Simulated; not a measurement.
## How TaMo stores the work of compression

All numbers below come from an electronic-structure code, DFT PBE, scalar-relativistic, plane waves, PAW. (420 eV cutoff, 16×16×10 k-mesh, Gaussian smearing of 0.10 eV, no spin polarisation)

Reference structure (relaxed):

```xyz
2
Lattice="1.6180 -2.3297 0.0000 1.6180 2.3297 0.0000 0.0000 0.0000 4.4818" Properties=species:S:1:pos:R:3 pbc="T T T"
Ta    1.6180    0.0000    2.2409
Mo    0.0000    0.0000    0.0000
```

Cell and atoms were relaxed at each target pressure within the start's symmetry (Cmmm), at zero temperature; other phases can be more stable under pressure. H = E + PV with P the target; E is the free energy at the smearing used, whose derivative the pressure is, per atom and counted from zero pressure.

Spin–orbit coupling is left out, which can shift energies with elements as heavy as these.

| P (GPa) | V (Å³/atom) | E − E0 (meV) | H − H0 (meV) |
| --- | --- | --- | --- |
| 0 | 16.893 | 0.0 | 0.0 |
| 2 | 16.747 | 0.9 | 210.0 |
| 5 | 16.539 | 5.4 | 521.6 |
| 10 | 16.217 | 20.4 | 1032.6 |
| 20 | 15.656 | 72.5 | 2026.9 |
| 40 | 14.765 | 237.1 | 3923.2 |

Problem. Thermodynamics gives dH/dP = V along a relaxed path. Integrate V over P by the trapezoid rule and compare with the computed enthalpies.

Solution. With 1 eV/Å³ = 160.22 GPa, each step adds the mean volume times ΔP / 160.22:
| P (GPa) | ∫V dP (meV) | H − H0 (meV) | difference (meV) |
| --- | --- | --- | --- |
| 2 | 210.0 | 210.0 | 0.0 |
| 5 | 521.6 | 521.6 | 0.0 |
| 10 | 1032.7 | 1032.6 | 0.1 |
| 20 | 2027.4 | 2026.9 | 0.5 |
| 40 | 3926.1 | 3923.2 | 2.9 |

V(P) curves upward, so the trapezoid rule runs high; integrating a smooth curve through the same points puts that excess at about 3.2 meV at 40 GPa, against the 2.9 meV found.

Problem. At 40 GPa, how much of the enthalpy change is stored energy and how much is the PV term?

Solution. E rises by 237 meV/atom and PV is 40 × 14.765 / 160.22 = 3686 meV/atom, so PV makes 94 % of ΔH. So between rival structures at high pressure a small difference in volume can outweigh the difference in energy: 1 % of this volume is worth 36.9 meV/atom at this pressure.

Problem. What bulk modulus do the lowest pressures give?

Solution. From the pressures that the runs reached, -2.00 GPa (17.047 Å³) and 2.00 GPa (16.747 Å³), B = −ΔP/Δln V = 4.00 / 0.0177 = 226 GPa, a mean over that range.

Cost: 7 of the runs behind this (inputs of 2 atoms) took 42 to 60 s of wall time each (median 52 s), on one thread (processor not recorded). For example: PBE cell relaxation, 52 s. The program was a development build.
